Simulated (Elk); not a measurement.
**Nb: equation of state with PBE**

**Measured values to compare with.**

From “Pressure effects on the electronic structure and superconductivity of (TaNb)0.67(HfZrTi)0.33 high entropy alloy”, 2019, arxiv:1910.08312, for a bulk crystal of Nb: bulk modulus 169 GPa.

Crystal: Nb.

```
CELL_PARAMETERS angstrom
-1.66395 1.66395 1.66395
1.66395 -1.66395 1.66395
1.66395 1.66395 -1.66395
ATOMIC_POSITIONS crystal
Nb 0.00000 0.00000 0.00000
```

| Property | Result |
| --- | --- |
| Program | Elk 11.2.3 (patched build) |
| Task | equation of state |
| Functional | PBE |
| Potentials or basis | APW+lo converged |
| rgkmax | 10 |
| k mesh | 11 × 11 × 11 |
| Occupations | fermi-dirac, width 0.05 eV |
| Spin | no spin polarisation |

```json
{"Equilibrium volume": "18.21 Å³/atom", "Bulk modulus": "171 GPa", "Pressure derivative of the bulk modulus": "3.3"}
```

Energy against volume, from the lowest point:
| volume (Å³/atom) | energy (meV/atom) |
| --- | --- |
| 17.322 | 24.32 |
| 17.691 | 7.66 |
| 18.060 | 0.00 |
| 18.428 | 0.63 |
| 18.797 | 8.88 |
| 19.165 | 24.09 |
| 19.534 | 45.62 |

All runs of the series together: 120 s on 2 threads of Arm Neoverse V2, with other jobs on the host.

Against the measured bulk modulus of Nb, 169 GPa (quoted in “Pressure effects on the electronic structure and superconductivity of (TaNb)0.67(HfZrTi)0.33 high entropy alloy”, 2019, arxiv:1910.08312), the calculated 171 GPa is off by +1.5 %. The fit is for a static lattice scaled at fixed shape and fixed fractional positions.
